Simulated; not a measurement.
# Pt3B2: pressure against volume

Pt3B2, P3m1, a = 3.182 Å, c = 7.273 Å. The structure is a Materials Project entry; whether it is the stable form wasn't checked. The program: PBE, PAW, 420 eV, Γ-centred 14×14×6 mesh on 5 atoms, Gaussian smearing 0.10 eV; no spin polarisation. Shape and atoms are relaxed at each volume; pressure is positive in compression.

| V (Å³/atom) | P (GPa) |
| --- | --- |
| 11.225 | ? |
| 11.608 | 24.53 |
| 11.991 | 14.78 |
| 12.373 | 6.66 |
| 12.756 | -0.03 |
| 13.139 | -5.42 |
| 13.522 | -9.76 |

**Question.** Take V0 = 12.756 Å³/atom, count pressures from its P0 = -0.03 GPa, fit the third-order Birch–Murnaghan form to the other rows, and predict the missing pressure.

**Answer.** With the Eulerian strain f = ½[(V0/V)^(2/3) − 1] and y = (P − P0)/[3f(1 + 2f)^(5/2)], the form is the line y = B0 + 1.5 B0 (B0′ − 4) f. Rows (f, y): 0.03244, 215.7; 0.02105, 211.5; 0.01027, 206.4; -0.00976, 193.4; -0.01907, 187.4. Means f = 0.006986, y = 202.88; Σ(Δf)² = 0.001816, ΣΔfΔy = 1.021; the slope is their ratio. y = 199.0 + 562.4 f GPa, so B0 = 199.0 GPa and B0′ = 4 + 2 × (562.4)/(3 × 199.0) = 5.88. At V = 11.225, f = 0.04449, y = 224.02 and P = 36.97 GPa. The run gave 36.18 GPa, so the fit is 0.79 GPa too high, 1.7 % of the span of the series, against an rms of 0.09 GPa on the fitted rows. The row lies outside the fitted range. The points of y bend away from a line: a fourth-order term fitted to them gives P = 36.20 GPa at this row's volume (the line 36.97, the run 36.18).

Spin–orbit coupling is left out, which can shift energies with elements as heavy as these.

Cost: 7 runs of about 17 core-minutes in all, on Intel Xeon 6975P-C (Granite Rapids) (shared hosts).